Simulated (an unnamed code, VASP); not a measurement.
**Cross-check of Al16N15 between VASP and the unnamed code**

One calculation is typed for both programs; each brings its own data sets. How far apart do they land? Of the first pair: The structure shown is the start of the unnamed-code relaxation below; VASP solves that cell, so the two are compared at the walk's first step.

Method: plane waves, with VASP 6.6.1 beside it; PBE, in the unnamed code.

## 1. Starting point

The cell holds 31 atoms: 16 Al and 15 N. Its edges and angles: a = 7.340 Å, b = 7.340 Å, c = 7.973 Å, α = 115.1°, β = 64.9°, γ = 85.5°. It derives from AlN. As first built, before any earlier steps moved the atoms or strained the cell (in the runner's words): kind vacancy; removed N. Nearest the centre at fractional (0.982, 0.852, 0.750): Al7 at 1.89 Å, Al16 at 1.89 Å, Al13 at 1.89 Å, Al9 at 1.89 Å, N30 at 3.07 Å, N31 at 3.07 Å, N29 at 3.07 Å, N28 at 3.07 Å.

Coordinates:

```xyz
31
Lattice="-4.6695 2.6959 4.9810 -4.6695 2.6959 -4.9810 -3.1130 -5.3919 4.9810" Properties=species:S:1:pos:R:3 pbc="T T T"
Al   -3.1130   -1.7973    2.4905
Al   -7.7825    0.8986    2.4905
Al   -4.6695    0.8986    2.4905
Al   -4.6695    0.8986   -2.4905
Al   -9.3390   -1.7973    7.4715
Al   -9.3390   -1.7973    2.4905
Al   -6.2260   -1.7973    7.4715
Al   -6.2260   -1.7973    2.4905
Al   -4.6695   -0.8986    0.0000
Al   -4.6695   -0.8986    4.9810
Al   -6.2260    1.7973    0.0000
Al   -6.2260    1.7973    4.9810
Al  -10.8955   -0.8986    4.9810
Al   -6.2260   -3.5946    4.9810
Al   -7.7825   -0.8986    4.9810
Al   -7.7825   -0.8986    0.0000
N    -7.7825    0.8986   -0.5977
N    -7.7825    0.8986    4.3833
N    -4.6695    0.8986    4.3833
N    -4.6695    0.8986   -0.5977
N    -4.6695   -4.4932    4.3833
N    -9.3390   -1.7973    4.3833
N    -6.2260   -1.7973    4.3833
N    -4.6695   -0.8986    1.8928
N    -9.3390    1.7973    1.8928
N    -6.2260    1.7973    1.8928
N    -1.5565   -0.8986    1.8928
N    -6.2260   -3.5946    1.8928
N    -6.2260   -3.5946    6.8738
N    -7.7825   -0.8986    6.8738
N    -7.7825   -0.8986    1.8928
```

## 2. The unnamed code: relaxation, PBE

The unnamed code runs on its default PAW (the set named soft_2) files.

The two programs are compared at the cell with which this relaxation starts, whose forces are those of its first step.

input.yaml reads:

```yaml
crystal:
  lattice:
    - [-4.6695, 2.695937082, 4.981]
    - [-4.6695, 2.695937082, -4.981]
    - [-3.113, -5.391874164, 4.981]
  atoms:
    - { symbol: Al, position: [0.1666666666, 0.1666666666, 0.5] }
    - { symbol: Al, position: [0.6666666666, 0.6666666667, 0.5] }
    - { symbol: Al, position: [0.5416666667, 0.2916666667, 0.25] }
    - { symbol: Al, position: [0.0416666666, 0.7916666667, 0.25] }
    - { symbol: Al, position: [0.9166666666, 0.4166666667, 0.0] }
    - { symbol: Al, position: [0.4166666666, 0.9166666667, 0.0] }
    - { symbol: Al, position: [0.7916666666, 0.0416666667, 0.75], spin: 0.3 }
    - { symbol: Al, position: [0.2916666666, 0.5416666666, 0.75] }
    - { symbol: Al, position: [0.0833333334, 0.5833333333, 0.5], spin: 0.3 }
    - { symbol: Al, position: [0.5833333334, 0.0833333334, 0.5] }
    - { symbol: Al, position: [0.4583333334, 0.7083333334, 0.25] }
    - { symbol: Al, position: [0.9583333334, 0.2083333334, 0.25] }
    - { symbol: Al, position: [0.8333333333, 0.8333333333, 0.0], spin: 0.3 }
    - { symbol: Al, position: [0.3333333334, 0.3333333334, 0.0] }
    - { symbol: Al, position: [0.7083333333, 0.4583333334, 0.75] }
    - { symbol: Al, position: [0.2083333333, 0.9583333333, 0.75], spin: 0.3 }
    - { symbol: "N", position: [0.3566666666, 0.9766666667, 0.5] }
    - { symbol: "N", position: [0.8566666666, 0.4766666667, 0.5] }
    - { symbol: "N", position: [0.7316666666, 0.1016666667, 0.25] }
    - { symbol: "N", position: [0.2316666666, 0.6016666667, 0.25] }
    - { symbol: "N", position: [0.1066666666, 0.2266666667, 0.0] }
    - { symbol: "N", position: [0.6066666666, 0.7266666666, 0.0] }
    - { symbol: "N", position: [0.4816666666, 0.3516666666, 0.75] }
    - { symbol: "N", position: [0.2733333333, 0.3933333334, 0.5] }
    - { symbol: "N", position: [0.7733333334, 0.8933333334, 0.5] }
    - { symbol: "N", position: [0.6483333334, 0.5183333334, 0.25] }
    - { symbol: "N", position: [0.1483333333, 0.0183333334, 0.25] }
    - { symbol: "N", position: [0.0233333333, 0.6433333334, 0.0] }
    - { symbol: "N", position: [0.5233333334, 0.1433333333, 0.0] }
    - { symbol: "N", position: [0.8983333333, 0.2683333334, 0.75] }
    - { symbol: "N", position: [0.3983333334, 0.7683333334, 0.75] }
magnetization:
  spin_polarized: true
kpoints:
  mp_grid: { grid: [4, 4, 4] }
scf:
  occupations: { method: fermi_dirac, width: 0.02 }
  n_extra_bands: 22
hamiltonian:
  xc: pbe
  pseudopotentials: { kind: paw }
output:
  forces: true
relax:
  f_tol: 0.04
  max_steps: 40
```

The run is started by

```bash
$ dft run input.yaml --threads 4 --pin off --max-ram 10240MiB --backend cpu --events-out ev --progress --plain --runs-dir out
```

Numbers of over 12 decimals in the logs are rounded to 6 here.

Output:

```text
Warning: the band count 84 (scf.n_extra_bands) hosts the net moment |M| = 1.2000 μB (N_el = 123) but caps the reachable moment at 2·n_bands − N_el = 45.0000 μB, below the 94 bands that the automatic rule leaves for it — a moment growing past the seed, or the majority channel's smearing tail, pins there with fewer empty majority states than that count leaves; raise or omit scf.n_extra_bands unless the cap is intended
scf.n_extra_bands = 22 over 62 filled bands (N_el = 123.0): the run solves 84 bands
Engine: dft, aarch64-unknown-linux-gnu
Pseudopotentials: kind: paw
Pseudopotential: Al, paw, valence charge 3, recommended cutoff 420 eV (normal), Al.paw
Pseudopotential: N, paw, valence charge 5, recommended cutoff 420 eV (normal), N.paw
Functional definition: PBE
  parameter kappa = 0.804
  parameter beta = 0.066725
  exchange = pbe_x(kappa = kappa, mu = beta*pi^2/3)
  correlation = pbe_c(beta = beta)
Crystal: 31 atoms, lattice volume = 334.422 Å³
Basis set: ecut = 420 eV, 6523 PW (Γ), exchange–correlation on 100×100×108 points (8 copies of the dense FFT grid, shifted against one another)
Bands: 84, of which v1, the nominal top of the filled ones, is band 62 counted from 1 (61 counted from 0)
Symmetry: 2 space group operations
Space group: Cm (ITA 8), of the structure as read, at distance tolerance 6.9e-5 Å
Magnetic group: BNS 8.32 (UNI 39), of the structure as read, at distance tolerance 6.9e-5 Å
k-points: 24 of 64 (time reversal used)
Non-local potential: Al, projectors of the file, l = 0: 2, l = 1: 2, l = 2: 1
Non-local potential: N, projectors of the file, l = 0: 2, l = 1: 2, l = 2: 1
PAW form: soft (Blöchl's): semilocal exchange-correlation on the pseudo side does not see the compensation charge
PAW one-centre angular grid: Al, 110 points (default); XC on 64 Gauss nodes
PAW one-centre angular grid: N, 110 points (default); XC on 64 Gauss nodes
Initial density: superposition of atomic densities (chi_scale 0.1, normalization cell, long waves kept (reshape's long-wave potential 0.14 eV rms))
Starting moments: Σ|m| = 1.2 μB on 4 of 31 sites
Initial wavefunctions: pseudopotential atomic-orbital guess
Functional: x = pbe(κ = 0.804, μ = 0.219515), c = pbe(β = 0.066725)
SCF iter   1: F=—  HF=-14419.044037 eV  |F-HF|=—  |Δ(HF+E_count)|=         —  Δρ=6.70e-2 (↑6.70e-2 ↓6.66e-2)  dr2=7.34e1  dr2_m=1.16e-2  M=0.754 μB ∫|m|=0.760 μB  β_m=0.30  ethr=3.10e-3  ⟨swp⟩=6.2  Hψ=17304  notcnv=0  defer=190
preconditioner: auto → Kerker (q_TF=auto, 2.309 Å⁻¹)  [metal: Δε(μ)=0.015 eV  Ē_g=13.112 eV  σ=0.020 eV  W_gap=0.18  n_scr=60 (ndim 8)  ℏωp=22.5 eV  f_vac=0.000  D(μ)=5.12/eV (n_scr^D=22)]
spin=Collinear: Kerker preconditioning applied to the charge; magnetization (m = ρ↑ − ρ↓) channel mixes plain (no charge-response kernel on spin).
SCF iter   2: F=—  HF=-14404.276625 eV  |F-HF|=—  |Δ(HF+E_count)|=    1.48e1  Δρ=3.64e-2 (↑3.64e-2 ↓3.62e-2)  dr2=2.28e1  dr2_m=6.64e-3  M=0.810 μB ∫|m|=0.815 μB  β_m=0.30  ethr=3.10e-3  ⟨swp⟩=3.0  Hψ=8406  notcnv=0  defer=636
SCF iter   3: F=—  HF=-14398.284739 eV  |F-HF|=—  |Δ(HF+E_count)|=    5.99e0  Δρ=1.78e-2 (↑1.73e-2 ↓1.78e-2)  dr2=2.20e0  dr2_m=4.29e-3  M=0.886 μB ∫|m|=0.891 μB  β_m=0.30  ethr=3.10e-3  ⟨swp⟩=3.0  Hψ=8522  notcnv=0  defer=645
SCF iter   4: F=—  HF=-14397.984444 eV  |F-HF|=—  |Δ(HF+E_count)|=   3.00e-1  Δρ=3.20e-3 (↑2.72e-3 ↓3.20e-3)  dr2=9.22e-2  dr2_m=3.28e-3  M=0.949 μB ∫|m|=0.953 μB  β_m=0.30  ethr=1.79e-3  ⟨swp⟩=2.0  Hψ=4438  notcnv=0  defer=645
SCF iter   5: F=—  HF=-14398.018374 eV  |F-HF|=—  |Δ(HF+E_count)|=   3.39e-2  Δρ=1.99e-3 (↑1.99e-3 ↓1.97e-3)  dr2=3.15e-2  dr2_m=2.31e-3  M=0.983 μB ∫|m|=0.988 μB  β_m=1.00  ethr=7.50e-5  ⟨swp⟩=2.0  Hψ=3776  notcnv=0  defer=645
SCF iter   6: F=—  HF=-14398.044107 eV  |F-HF|=—  |Δ(HF+E_count)|=   2.57e-2  Δρ=5.74e-4 (↑5.74e-4 ↓5.42e-4)  dr2=4.03e-3  dr2_m=1.64e-4  M=1.000 μB ∫|m|=1.009 μB  β_m=0.30  ethr=2.56e-5  ⟨swp⟩=2.8  Hψ=6972  notcnv=0  defer=645
SCF iter   7: F=—  HF=-14398.043125 eV  |F-HF|=—  |Δ(HF+E_count)|=   9.82e-4  Δρ=4.34e-4 (↑4.34e-4 ↓3.73e-4)  dr2=1.86e-3  dr2_m=9.84e-5  M=1.000 μB ∫|m|=1.010 μB  β_m=0.30  ethr=3.28e-6  ⟨swp⟩=2.5  Hψ=6416  notcnv=0  defer=645
Mixer restart at iter 7: flushing history
spin-set hold released at iteration 7 (site moments contracting): the magnetisation degrees of freedom join the quasi-Newton model from the next iteration; the mixer history was flushed
SCF iter   8: F=—  HF=-14398.042702 eV  |F-HF|=—  |Δ(HF+E_count)|=   4.22e-4  Δρ=3.31e-4 (↑3.31e-4 ↓2.81e-4)  dr2=1.28e-3  dr2_m=5.82e-5  M=1.000 μB ∫|m|=1.011 μB  β_m=0.65  ethr=1.51e-6  ⟨swp⟩=1.0  Hψ=3399  notcnv=0  defer=645
SCF iter   9: F=—  HF=-14398.042353 eV  |F-HF|=—  |Δ(HF+E_count)|=   3.50e-4  Δρ=6.67e-5 (↑6.67e-5 ↓6.24e-5)  dr2=2.05e-4  dr2_m=1.53e-6  M=1.000 μB ∫|m|=1.013 μB  β_m=0.82  ethr=1.04e-6  ⟨swp⟩=2.0  Hψ=5737  notcnv=0  defer=645
[...]
spin=Collinear: Resta preconditioning applied to the charge; magnetization (m = ρ↑ − ρ↓) channel mixes plain (no charge-response kernel on spin).
SCF iter   2: F=—  HF=-14398.251737 eV  |F-HF|=—  |Δ(HF+E_count)|=   2.46e-4  Δρ=3.06e-4 (↑3.06e-4 ↓2.45e-4)  dr2=1.07e-3  dr2_m=3.02e-5  M=1.000 μB ∫|m|=1.065 μB  β_m=0.63  ethr=1.78e-6  ⟨swp⟩=1.0  Hψ=4666  notcnv=0  defer=714
[...]
SCF iter   7: F=-14398.251499 eV  HF=-14398.251499 eV  |F-HF|=1.46e-10  |Δ(HF+E_count)|=   4.24e-9  Δρ=6.62e-7 (↑6.62e-7 ↓5.94e-7)  dr2=3.97e-9  dr2_m=2.86e-10  M=1.000 μB ∫|m|=1.065 μB  β_m=0.84  ethr=5.18e-11  ⟨swp⟩=1.9  Hψ=10470  notcnv=0
SCF iter   8: F=-14398.251499 eV  HF=-14398.251499 eV  |F-HF|=5.40e-10  |Δ(HF+E_count)|=   2.02e-9  Δρ=3.28e-7 (↑3.28e-7 ↓3.17e-7)  dr2=1.15e-9  dr2_m=4.77e-11  M=1.000 μB ∫|m|=1.065 μB  ethr=3.22e-12  ⟨swp⟩=1.0  Hψ=10467  notcnv=0
SCF 10 converged in 8 iterations: F = -14398.251499 eV  dr2 = 1.15e-9
relax step  10: F+E_penalty+E_count = -14398.25149891 eV  Δ(F+E_penalty+E_count) = -1.758e-3 eV  max|allowed force component| = 1.724e-2 eV/Å  Δτ_max = 0.0116 Å  (8 SCF iters, accepted)
SCF converged after 8 iterations
Magnetization: 1.0000 μB (62.0000 up, 61.0000 down)
Absolute magnetization: 1.0704 μB (∫|ρ↑−ρ↓|, with the PAW one-centre terms)
Spin contamination: 0.0059 ħ² per cell (⟨S²⟩ above its minimum at these occupations)
Per-site moments (μB) at R_I (Å): [(-0.000129826, 0.776545), (0.000246905, 0.779402), (0.00151691, 0.778638), (0.00151691, 0.778638), (-0.000129826, 0.776545), (0.000246905, 0.779402), (0.018071, 0.778704), (0.000186951, 0.779380), (0.022116, 0.783853), (0.00173001, 0.778811), (0.00209206, 0.777463), (0.00209206, 0.777463), (0.022116, 0.783853), (0.00173001, 0.778811), (0.00300707, 0.776597), (0.022376, 0.778350), (0 [...]
Free energy (F): -14398.251499 eV
Harris-Foulkes:  -14398.251499 eV  (|F-HF|=5.40e-10)
Internal energy: -14398.251495 eV  (E = F + TS)
E sigma→0 (E₀):  -14398.251497 eV
Entropy (-TS):   -0.000004 eV (-0.000 meV/atom)
Fermi energy:    10.446626 eV
--- Per-component energies (eV) ---
  E_band       = 219.297302
  E_kinetic    = 2410.917386
  E_local      = -3546.935803  (includes V_loc(G=0)·N_el)
  E_nonlocal   = 841.478604
  E_hartree    = 1256.068938
  E_xc         = -1565.777868
  E_vxc        = -1646.487009  (∫ρ·V_xc dr)
  E_paw        = -9393.926346  (= ΣΔE_a)
  E_vpaw       = -351.814021  (= ΣTr[D̂ρ^β])
  E_aug_tail   = 0.001455  (compensation charges beyond the density's cutoff)
  E_ewald      = -4400.077862
  E_smearing   = -0.000004  (= −TS)
  E_closure    = 0.000000  (closes the sum)
  Σ components = -14398.251499   (vs F -14398.251499, Δ=0.00e0)
--- Forces (eV/Å), atoms counted from 1 ---
  atom   1  Al    -0.00154359     0.00495806    -0.00030568
  atom   2  Al    -0.00058425     0.00482256    -0.00232323
  atom   3  Al    -0.00342876    -0.01307829     0.00033919
  atom   4  Al     0.00961176     0.00950854     0.00033919
  atom   5  Al    -0.00506560    -0.00114224    -0.00030568
  atom   6  Al    -0.00446858    -0.00190531    -0.00232323
  atom   7  Al     0.00961867    -0.00555334    -0.00684756
  atom   8  Al    -0.00269382     0.00155528    -0.00529792
  atom   9  Al    -0.01260092     0.01112886    -0.00403265
  atom  10  Al    -0.00115200     0.00165073    -0.00355773
  atom  11  Al     0.00836616     0.00191776     0.01010182
  atom  12  Al     0.00252225    -0.00820418     0.01010182
  atom  13  Al    -0.01593834     0.00534828    -0.00403265
  atom  14  Al    -0.00200557     0.00017229    -0.00355773
  atom  15  Al     0.00534786    -0.00308759     0.01724212
  atom  16  Al     0.00327440    -0.00189048     0.00707406
  atom  17  N      0.00409794    -0.01493915     0.00064800
  atom  18  N     -0.01546427     0.00068680    -0.00151221
  atom  19  N     -0.00838575    -0.00322410     0.00220845
  atom  20  N     -0.00140072     0.00887432     0.00220845
  atom  21  N      0.01498666     0.00392065     0.00064800
  atom  22  N     -0.00832692     0.01304905    -0.00151221
  atom  23  N      0.00626092    -0.00361475    -0.00689447
  atom  24  N      0.01607846     0.00536292     0.01133121
  atom  25  N     -0.00056734    -0.00998082    -0.00373137
  atom  26  N     -0.00458308     0.00212999    -0.00685766
  atom  27  N     -0.00413616     0.00290407    -0.00685766
  atom  28  N      0.00339481    -0.01660581     0.01133121
  atom  29  N      0.00835997     0.00548174    -0.00373137
  atom  30  N     -0.00048873     0.00028217    -0.00982002
  atom  31  N      0.00091731    -0.00052961    -0.00007645
  max |Σ_I F_I| component: 3.95e-6 eV/Å
--- Relaxed structure (10 steps of the walk, 8 accepted, 0 SCFs on fresh bases) ---
  F+E_penalty+E_count = -14398.25149891 eV   max|allowed force component| = 1.724e-2 eV/Å
  atoms:
    - { symbol: Al, position: [0.168697, 0.166651, 0.498601] }
    - { symbol: Al, position: [0.662231, 0.669463, 0.500926] }
    - { symbol: Al, position: [0.545928, 0.288563, 0.246175] }
    - { symbol: Al, position: [0.042103, 0.792387, 0.253825] }
    - { symbol: Al, position: [0.917298, 0.418050, 0.00139911] }
    - { symbol: Al, position: [0.413156, 0.918537, -0.000925611] }
    - { symbol: Al, position: [0.801715, 0.047454, 0.750000] }
    - { symbol: Al, position: [0.289603, 0.541663, 0.750000] }
    - { symbol: Al, position: [0.072054, 0.582627, 0.515179] }
    - { symbol: Al, position: [0.587152, 0.083654, 0.497890] }
    - { symbol: Al, position: [0.454961, 0.708867, 0.253081] }
    - { symbol: Al, position: [0.958042, 0.205785, 0.246919] }
    - { symbol: Al, position: [0.837233, 0.817448, -0.015179] }
    - { symbol: Al, position: [0.335042, 0.335764, 0.00210966] }
    - { symbol: Al, position: [0.706914, 0.462957, 0.750000] }
    - { symbol: Al, position: [0.199654, 0.967214, 0.750000] }
    - { symbol: N, position: [0.361291, 0.977038, 0.498200] }
    - { symbol: N, position: [0.850825, 0.473517, 0.496440] }
    - { symbol: N, position: [0.738614, 0.090738, 0.238263] }
    - { symbol: N, position: [0.226877, 0.602476, 0.261737] }
    - { symbol: N, position: [0.109491, 0.228838, 0.00179957] }
    - { symbol: N, position: [0.597265, 0.727077, 0.00356043] }
    - { symbol: N, position: [0.482787, 0.351824, 0.750000] }
    - { symbol: N, position: [0.279659, 0.388733, 0.496317] }
    - { symbol: N, position: [0.775735, 0.893984, 0.504587] }
    - { symbol: N, position: [0.649176, 0.517682, 0.248918] }
    - { symbol: N, position: [0.148094, 0.018764, 0.251082] }
    - { symbol: N, position: [0.025976, 0.642416, 0.00368333] }
    - { symbol: N, position: [0.530322, 0.139397, -0.00458719] }
    - { symbol: N, position: [0.900570, 0.277176, 0.750000] }
    - { symbol: N, position: [0.389869, 0.771591, 0.75] }
```

It took 5.4 min on 4 threads of Arm Neoverse V2, shared host; peak memory 1.5 GiB.

In the SCF lines HF is the Harris–Foulkes energy and dr2 the Hartree energy of the density residual, in eV; the loop may stop once dr2 is under the threshold and the program's other checks hold. Hψ counts applications of the Hamiltonian.

(Continued in part 2 of 2.)

[Lines on the potential files, build, host, timing and source positions are cut from VASP's logs without a mark.]

[Logs are printed without paths, hosts, clocks, repeated set-up lines and the standing remarks that a program may print on its own settings, such as how far it seeks lower states.]

[Hosts, paths, dates, database ids (printed as entryN), source tags and the programs' standing remarks are cut or masked in the printed files.]

[VASP runs that did not converge can be left out without a line of their own.]
